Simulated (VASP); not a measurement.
CsAu, 2 atoms in the cell. The structure is cubic, space group Pm-3m (No. 221). Conventional cell: a = 4.373 Å, b = 4.373 Å, c = 4.373 Å, α = 90.00°, β = 90.00°, γ = 90.00°. Around Cs (site symmetry m-3m) lie 8 Au at 3.79 Å. Au (site symmetry m-3m) has 8 Cs at 3.79 Å as nearest neighbours. 

```yaml
Program: VASP 6.6.1
Task: density of states
Functional: PBE
Potentials_or_basis: VASP PAW PBE potentials, release 64 (Cs_sv, Au)
Cutoff: 520 eV
k_mesh: 6 × 6 × 6
Occupations: gaussian, width 0.02 eV
Spin: no spin polarisation
Dipole_correction: no
k_mesh_for_the_DOS: 9 × 9 × 9
Occupations_for_the_DOS: tetrahedron
Further_INCAR_settings: ALGO = Fast; EDIFF = 1e-06; NBANDS = 17
```

Potentials or basis: VASP PAW PBE potentials, release 64 (Cs_sv, Au).

Launch:

```sh
$ cat potpaw_PBE.64/Cs_sv/POTCAR potpaw_PBE.64/Au/POTCAR > POTCAR
$ cp INCAR.step1 INCAR
$ cp KPOINTS.step1 KPOINTS
$ mpirun -np 1 vasp_std > vasp.out
$ cp INCAR.step2 INCAR
$ cp KPOINTS.step2 KPOINTS
$ mpirun -np 1 vasp_std > vasp.out
```

Hardware: 1 thread of Intel(R) Xeon(R) 6975P-C (Granite Rapids), with other jobs on the host.

**Question.** Estimate the wall time of this run.

**Answer.** Run time: 21 s on 1 thread of Intel(R) Xeon(R) 6975P-C (Granite Rapids) (shared host), peak memory 0.22 GiB. Counts: scf iterations 8, k points 35.
